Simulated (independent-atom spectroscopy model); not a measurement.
Calculated for a thin film: kinematic factor at the mean atomic weight, Rutherford cross section in the laboratory frame with L'Ecuyer screening, area = atoms × cross section. Energy loss, isotope splitting and nuclear resonances are left out, resolution is ideal, and atoms about as light as the ion give no peak. Conditions: 2 MeV ⁴He ions, scattering angle 120°.

Problem. Which composition gives this spectrum?

```
energy (keV)  relative intensity
        1629                55.3
        1834               100.0
```

In this model the signal per atom, relative to the largest, is 0.242 for the peak at 1629, 1.00 for the peak at 1834.

A. La₃Ni
B. LaNi₃
C. La₇Ni₁₆
D. La₂Ni₇

Solution. C. Assignments: 1629 Ni, 1834 La. Intensity over signal per atom gives Ni 55.3/0.242 ≈ 230, La 100.0/1.00 ≈ 100, in the ratio 16 : 7.
